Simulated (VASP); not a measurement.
# Find the fault: CdI₂, band structure

CdI₂, sheet, 3 atoms in the cell. LDA, spin-orbit coupling; PAW potentials I, Cd (LDA set).

VASP stops with «M_divide: can not subdivide 8 nodes by 7».

The input:

INCAR:
```
SYSTEM = CdI2
GGA = CA ; LSORBIT = .True.
MAGMOM = 0 0 0 0 0 0 0 0 0 ; LORBIT = 11
LDIPOL = .True. ; IDIPOL = 3
DIPOL = 0.5 0.5 0.500 ; ISMEAR = 0
SIGMA = 0.03 ; LWAVE = .False.
LCHARG = .False. ; NBANDS = 52
PREC = Accurate ; LASPH = .True.
LREAL = .False. ; ALGO = Normal
EDIFF = 1E-6 ; NELM = 94
GGA_COMPAT = .False. ; ENCUT = 320
EFERMI = MIDGAP ; NELMDL = -8
KPAR = 7
```

KPOINTS:
```
Automatic mesh
0
Gamma
  8 8 1
  0 0 0
```

KPOINTS_OPT:
```
path GMKGALHA,LM,KH
12
line-mode
reciprocal
 0.0000000000  0.0000000000  0.0000000000  G
 0.5000000000  0.5000000000  0.0000000000  M

 0.5000000000  0.5000000000  0.0000000000  M
 0.3333333333  0.0000000000  0.0000000000  K

 0.3333333333  0.0000000000  0.0000000000  K
 0.0000000000  0.0000000000  0.0000000000  G

 0.0000000000  0.0000000000  0.0000000000  G
 0.0000000000  0.0000000000 -0.5000000000  A

 0.0000000000  0.0000000000 -0.5000000000  A
 0.5000000000  0.5000000000 -0.5000000000  L

 0.5000000000  0.5000000000 -0.5000000000  L
 0.3333333333  0.0000000000 -0.5000000000  H

 0.3333333333  0.0000000000 -0.5000000000  H
 0.0000000000  0.0000000000 -0.5000000000  A

 0.5000000000  0.5000000000 -0.5000000000  L
 0.5000000000  0.5000000000  0.0000000000  M

 0.3333333333  0.0000000000  0.0000000000  K
 0.3333333333  0.0000000000 -0.5000000000  H
```

POSCAR:
```
CdI2
1.0
    4.2440000000      0.0000000000      0.0000000000
    6.3660000000      3.6754118137      0.0000000000
    0.0000000000      0.0000000000     19.4185256000
I Cd
2 1
Direct
    0.0000000000      1.0000000000      0.4119777250
    0.0000000002      0.3333333332      0.5880222750
    0.0000000001      0.6666666666      0.5000000000
```

Commands:
```
cat potpaw_LDA.64/I/POTCAR potpaw_LDA.64/Cd/POTCAR > POTCAR
mpirun -np 8 vasp_ncl > vasp.out
```

## Answer

Cause: k-point groups that do not divide the ranks. KPAR splits the MPI ranks into groups of one size, so it has to divide their number.

Changes that mend it:
```
- KPAR = 7
+ KPAR = 8
```

The faulty run was also given a lower NELM, to keep it short.
